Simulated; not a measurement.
The same calculation of AgI, space group Fm-3m as a Python script and as an input file (the Python package of the program (0.2.0)).

`agi.py`
```python
"""AgI from an input typed as a mapping."""

import dft as az
import numpy as np

inputs = {
    "crystal": {
        "lattice": [[0.0, 2.9285, 2.9285], [2.9285, 0.0, 2.9285], [2.9285, 2.9285, 0.0]],
        "atoms": [
            {"symbol": "Ag", "position": [0.5, 0.5, 0.5]},
            {"symbol": "I", "position": [0.0, 0.0, 0.0]},
        ],
    },
    "kpoints": {"mp_grid": {"grid": [5, 5, 5]}},
    "hamiltonian": {"xc": "pbe"},
    "scf": {"occupations": {"method": "fixed"}},
    "basis": {"ecutwfc": "35 Ry"},
    "output": {"forces": True, "stress": True},
}

out = az.Session.from_dict(inputs).plan(threads=1).execute()
summary = out.report

n_atoms = len(summary["lattice"]["sites"])
print("F =", round(summary["free_energy_ev"], 4), "eV for", n_atoms, "atoms")
print("E(sigma -> 0) =", round(summary["energy_sigma0_ev"], 4), "eV, TS =", round(summary["entropy_ts_ev"], 5), "eV")
print("closed by", summary["closed_by"], "after", summary["n_iterations"], "iterations")

# forces in eV per angstrom
forces = np.array(summary["forces_ev_ang"])
norms = np.linalg.norm(forces, axis=1)
print("largest force {:.4f} eV/A on atom {}".format(norms.max(), norms.argmax()))
print(np.array2string(forces, precision=4, suppress_small=True))

# the stress is positive in compression
print("pressure by term (GPa)")
for term, tensor in summary["stress_terms_gpa"].items():
    if np.any(tensor):
        print(f"  {term:28s} {np.trace(np.array(tensor)) / 3:12.3f}")
print(f"  {'total':28s} {np.trace(np.array(summary['stress_gpa'])) / 3:12.3f}")
```

```console
$ python agi.py
F = -15103.6345 eV for 2 atoms
E(sigma -> 0) = -15103.6345 eV, TS = 0.0 eV
closed by deck_thresholds after 6 iterations
largest force 0.0000 eV/A on atom 0
[[ 0.  0.  0.]
 [-0. -0.  0.]]
pressure by term (GPa)
  kinetic                          1530.372
  hartree                          2247.037
  ewald                           -4815.093
  local_pseudopotential            2258.757
  nonlocal_pseudopotential         -747.311
  augmentation                     -165.742
  nlcc                             -129.664
  xc                               -170.313
  augmentation_tail                  -0.005
  scf_correction                      0.001
  pulay_correction                    0.027
  total                               8.065
```

`input.yaml`:
```yaml
crystal:
  lattice:
    - [0.0, 2.9285, 2.9285]
    - [2.9285, 0.0, 2.9285]
    - [2.9285, 2.9285, 0.0]
  atoms:
    - { symbol: Ag, position: [0.5, 0.5, 0.5] }
    - { symbol: I, position: [0.0, 0.0, 0.0] }
kpoints:
  mp_grid: { grid: [5, 5, 5] }
hamiltonian:
  xc: pbe
scf:
  occupations: { method: fixed }
basis:
  ecutwfc: "35 Ry"
output:
  forces: true
  stress: true
```

On the command line:
```console
$ dft run input.yaml --threads 1 --pin off --max-ram 3072MiB --backend cpu --events-out ev --progress --plain --runs-dir out
Engine: dft, x86_64-unknown-linux-gnu
Pseudopotentials: kind: paw
Pseudopotential: Ag, paw, valence charge 19, recommended cutoff 420 eV (normal), Ag.paw
Pseudopotential: I, paw, valence charge 17, recommended cutoff 420 eV (normal), I.paw
Functional definition: PBE
  parameter kappa = 0.804
  parameter beta = 0.06672455060314922
  exchange = pbe_x(kappa = kappa, mu = beta*pi^2/3)
  correlation = pbe_c(beta = beta)
Crystal: 2 atoms, lattice volume = 50.230 Å³
Basis set: ecut = 476.19925930478996 eV, 1243 PW (Γ), exchange–correlation on 60×60×60 points (8 copies of the dense FFT grid, shifted against one another)
Bands: 22, of which v1, the nominal top of the filled ones, is band 18 counted from 1 (17 counted from 0)
Symmetry: 48 space group operations
Space group: Fm-3m (ITA 225), of the structure as read, at distance tolerance 3.7e-5 Å
k-points: 10 of 125
Non-local potential: Ag, projectors of the file, l = 0: 3, l = 1: 2, l = 2: 2, l = 3: 1
Non-local potential: I, projectors of the file, l = 0: 2, l = 1: 2, l = 2: 2, l = 3: 2
PAW form: soft (Blöchl's): semilocal exchange-correlation on the pseudo side does not see the compensation charge
PAW one-centre angular grid: Ag, 590 points (default); XC on 64 Gauss nodes
PAW one-centre angular grid: I, 590 points (default); XC on 64 Gauss nodes
Initial density: superposition of atomic densities (neutral atoms: chi_scale 0, normalization atom), corrected by the library's trained network
Initial wavefunctions: pseudopotential atomic-orbital guess
Functional: x = pbe(κ = 0.804, μ = 0.2195149727645171), c = pbe(β = 0.06672455060314922)
SCF iter   1: F=—  HF=-15103.634810 eV  |F-HF|=—  |Δ(HF+E_count)|=         —  Δρ=6.71e-4  dr2=1.35e-4  ethr=1.77e-3  ⟨swp⟩=5.0  Hψ=875  notcnv=0  defer=17
preconditioner: auto → none  [insulator: Δε(μ)=0.802 eV  Ē_g=10.216 eV  n_scr=14 (ndim 8)  ℏωp=22.2 eV  f_vac=0.027  ε∞_Penn≈5.7]
SCF iter   2: F=—  HF=-15103.634497 eV  |F-HF|=—  |Δ(HF+E_count)|=   3.13e-4  Δρ=3.40e-4  dr2=2.89e-5  ethr=3.76e-7  ⟨swp⟩=2.8  Hψ=553  notcnv=0  defer=17
SCF iter   3: F=—  HF=-15103.634540 eV  |F-HF|=—  |Δ(HF+E_count)|=   4.29e-5  Δρ=2.28e-4  dr2=1.74e-5  ethr=8.04e-8  ⟨swp⟩=2.0  Hψ=404  notcnv=0  defer=17
SCF iter   4: F=—  HF=-15103.634545 eV  |F-HF|=—  |Δ(HF+E_count)|=   4.77e-6  Δρ=7.35e-5  dr2=9.24e-7  ethr=4.83e-8  ⟨swp⟩=2.0  Hψ=297  notcnv=0  defer=17
iter 5 did not close the SCF: its close was put off for the readings that it lacked (scf_convergence_deferred on its scf_iter line)
SCF iter   5: F=-15103.634549 eV  HF=-15103.634549 eV  |F-HF|=2.06e-8  |Δ(HF+E_count)|=   3.67e-6  Δρ=9.74e-6  dr2=4.50e-8  ethr=2.57e-9  ⟨swp⟩=2.0  Hψ=400  notcnv=0  defer=19
SCF iter   6: F=-15103.634549 eV  HF=-15103.634549 eV  |F-HF|=3.03e-9  |Δ(HF+E_count)|=  2.20e-10  Δρ=2.04e-6  dr2=1.58e-9  ethr=1.25e-10  ⟨swp⟩=2.9  Hψ=757  notcnv=0
SCF 1 converged in 6 iterations: F = -15103.634549 eV  dr2 = 1.58e-9
  greatest PAW one-centre occupation: 1.000 electrons in one spin orbital (limit 2), on the Ag atom at site 0 (counted from 0), in its partial waves of l = 0
SCF converged after 6 iterations
Free energy (F): -15103.634549 eV
Harris-Foulkes:  -15103.634549 eV  (|F-HF|=3.03e-9)
Internal energy: -15103.634549 eV  (E = F + TS)
E sigma→0 (E₀):  -15103.634549 eV
Fermi energy:    11.585034 eV
--- Per-component energies (eV) ---
  E_band       = -623.174307
  E_kinetic    = 719.686793
  E_local      = -4366.099696  (includes V_loc(G=0)·N_el)
  E_nonlocal   = -8.029852
  E_hartree    = 2113.424767
  E_xc         = -312.981066
  E_vxc        = -363.610743  (∫ρ·V_xc dr)
  E_paw        = -8720.855193  (= ΣΔE_a)
  E_vpaw       = -831.972693  (= ΣTr[D̂ρ^β])
  E_aug_tail   = 0.000141  (compensation charges beyond the density's cutoff)
  E_ewald      = -4528.780442
  E_smearing   = -0.000000  (= −TS)
  E_closure    = 0.000000  (closes the sum)
  Σ components = -15103.634549   (vs F -15103.634549, Δ=0.00e0)
--- Forces (eV/Å), atoms counted from 1 ---
  atom   1  Ag     0.00000000     0.00000000     0.00000000
  atom   2  I     -0.00000000    -0.00000000     0.00000000
  max |Σ_I F_I| component: 1.83e-28 eV/Å
--- Stress (GPa, compression-positive) ---
        8.065430       0.000000      -0.000000
        0.000000       8.065430       0.000000
       -0.000000       0.000000       8.065430
  P = ⅓ Tr σ = 8.0654 GPa (80.654 kbar)
```

Reading the output:
- Absolute energies stand on the zero of these potentials, so only differences at equal settings mean something. A total without «per atom» is that of the cell as typed.
- This is a high-temperature or high-pressure form, not the ambient phase.
- Pressure is positive in compression.
- At these settings the cell as given stands under about 8 GPa, so it isn't at this functional's equilibrium volume.
- The starting cell is as deposited in a crystallographic database; the results hold for this polymorph, which needn't be the stable one.
- Hardware and time: 2.3 s on 1 thread of Intel(R) Xeon(R) Platinum 8259CL CPU @ 2.50GHz (Skylake/Cascade Lake), on a shared host, peak memory 0.38 GiB.

(Lines on the test bed's own set-up are left out of the output.)
